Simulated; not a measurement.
## InP under changes of volume

One of the cells (25.728 Å³/atom); the others are scaled copies at fixed shape and fractional positions:

```
CELL_PARAMETERS angstrom
4.16811 0.00000 0.00000
-2.08406 3.60969 0.00000
0.00000 0.00000 6.83999
ATOMIC_POSITIONS crystal
In 0.33333 0.66667 0.00020
In 0.66667 0.33333 0.50020
P 0.33333 0.66667 0.37480
P 0.66667 0.33333 0.87480
```

Measurements of this composition are mostly on another form, of space group No. 216.

```yaml
Program: an electronic-structure code
Functional: PBE
Potentials_or_basis: PseudoDojo standard (PBE files)
Cutoff: 952 eV
Density_cutoff: 3810 eV
k_mesh: 7 × 7 × 4
Occupations: fermi-dirac, width 0.05 eV
Spin: no spin polarisation
```

```csv
volume (Å³/atom),energy over the lowest point (meV/atom),pressure (GPa),gap on the mesh (eV),largest force (eV/Å)
24.184,?,?,?,?
24.699,24.79,4.8,0.88,0.011
25.213,11.84,3.3,0.77,0.006
25.728,3.74,1.8,0.65,0.001
26.242,0.00,0.5,0.54,0.003
26.757,0.16,-0.6,0.43,0.007
27.272,3.81,-1.6,0.32,0.011
```

What does the run at 24.184 Å³/atom give?

Energy over the lowest point 43.17 meV/atom; pressure 6.6 GPa; gap on the mesh 1.00 eV; largest force 0.017 eV/Å.

Worked out: A Birch-Murnaghan fit of order 3 (a polynomial in V^(-2/3)) to the other rows has its minimum at 26.48 Å³/atom with B0 = V·E''(V) = 59 GPa and B' = 4.7 at fixed shape and positions, which overstates the stiffness. It gives 43.21 meV/atom at 24.184 Å³/atom, against the run's 43.17, and -dE/dV = 6.6 GPa, against 6.6. A straight line through the other rows of the gap, of slope -5.67 eV per unit of ln V (its deformation potential), extrapolates to 1.00 eV, against the run's 1.00.

Energies are extrapolated to zero smearing.

Caveats: odd divisions of the mesh miss points on the zone boundary, where band edges often lie, so the gap on the mesh can be too wide; spin-orbit coupling is left out, which moves the levels of the heavy elements.

Cost: 7 timed runs behind this (PBE single point; inputs of 4 atoms) needed 5.5 to 10 s of wall time each (median 6.5 s), on 2 threads of Arm Neoverse V2. Launch command: `dft run input.yaml --threads 2 --pin off --max-ram 5120MiB --backend cpu --events-out ev --progress --plain --runs-dir out`. The hosts were shared, and the program was a development build.
